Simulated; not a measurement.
EuO: the effect of functional

The system is EuO.

```
Eu O
1.0
     0.00000    2.60580    2.60580
     2.60580    0.00000    2.60580
     2.60580    2.60580    0.00000
Eu O
1 1
Direct
  0.00000 0.00000 0.00000
  0.50000 0.50000 0.50000
```

The cell isn't the ideal one: volume scaled by 1.04.

Alike in all runs:

| Quantity | Value |
| --- | --- |
| Program | unnamed code |
| Task | single point |
| Potentials or basis | all-electron LAPW, scalar-relativistic |
| Cutoff | 283 eV (chosen from the basis error) |
| Basis error allowed | 0.001 eV/atom |
| k mesh | 9 × 9 × 9 |
| Occupations | fermi-dirac, width 0.05 eV |
| Spin | collinear spin, ferromagnetic start |
| Starting moments | [7.0, 0.0] μB |

```csv
functional,pressure (GPa),moment (μB)
LDA,-14.9,6.95
PBEsol,-11.3,6.98
r2SCAN,?,?
```

What does the run with functional r2SCAN give?

Pressure -8.0 GPa; moment 7.00 μB.

Caveats: an open f shell can end in a state above the lowest; a cell with one magnetic atom can't hold antiferromagnetic order, which such compounds often take.

Runs at the PBE level aren't shown here.

Wall times with 2 atoms in the input: LDA single point, 5.8 s; PBEsol single point, 6.4 s; r2SCAN single point, 11 s. They ran on 2 threads of AMD EPYC 9R45 (Zen 5). The times give a sense of scale, and aren't a controlled comparison. The hosts were shared, so the times are rough. The program was a development build.
